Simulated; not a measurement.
**Sb2S3: Coordination and ³³S quadrupole coupling**

Cell: a computed structure from the Materials Project (it need not be an observed phase), atoms as given.

```cif
data_Sb2S3
_symmetry_space_group_name_H-M 'Pnma'
_symmetry_Int_Tables_number 62
_cell_length_a 11.8001
_cell_length_b 3.8447
_cell_length_c 11.3671
_cell_angle_alpha 90.000
_cell_angle_beta 90.000
_cell_angle_gamma 90.000
loop_
_atom_site_label
_atom_site_type_symbol
_atom_site_symmetry_multiplicity
_atom_site_Wyckoff_symbol
_atom_site_fract_x
_atom_site_fract_y
_atom_site_fract_z
Sb1 Sb 4 c 0.8574 0.7500 0.4656
Sb5 Sb 4 c 0.9669 0.2500 0.1731
S9 S 4 c 0.8759 0.7500 0.0615
S13 S 4 c 0.0485 0.7500 0.3792
S17 S 4 c 0.3002 0.2500 0.1885
```

One atom of each set is listed.

Level of theory: DFT, PBE, plane waves and PAW, scalar-relativistic, 420 eV cutoff, Γ-centred 3×7×3 k-points, Fermi–Dirac smearing 0.02 eV.

Q(³³S) = -69.40 mb.

Problem. Order the S environments from the weakest to the strongest quadrupole coupling.
A. S13: 1 Sb at 2.46 Å; also 4 Sb at 2.84–3.18 Å
B. S17: 3 Sb at 2.52–2.69 Å
C. S9: 2 Sb at 2.54 Å, angle 98°; also 1 Sb at 3.25 Å

Solution. B (9.78 MHz, η = 0.72), A (12.1 MHz, η = 0.67), C (23.3 MHz, η = 0.44).

At S9 V_zz stands upright on the plane of its two bonds (within 1°). Like point charges on the first shell alone (each adding as 1/d³) would give another order (S17 < S9 < S13): the covalent part of each bond and the atoms beyond the first shell count as well.

Without spin–orbit coupling (the program notes it for Sb) the gradients can shift by some per cent, and by up to a factor of two, as the program warns.

A run of the calculation behind this (20 atoms in its input) took 77 s of wall time on one thread of Arm Neoverse V2. Launch command: `dft run input.yaml --threads 1 --pin off --max-ram 2560MiB --backend cpu --events-out ev --progress --plain --runs-dir out`. The host was shared, and the program was a development build.
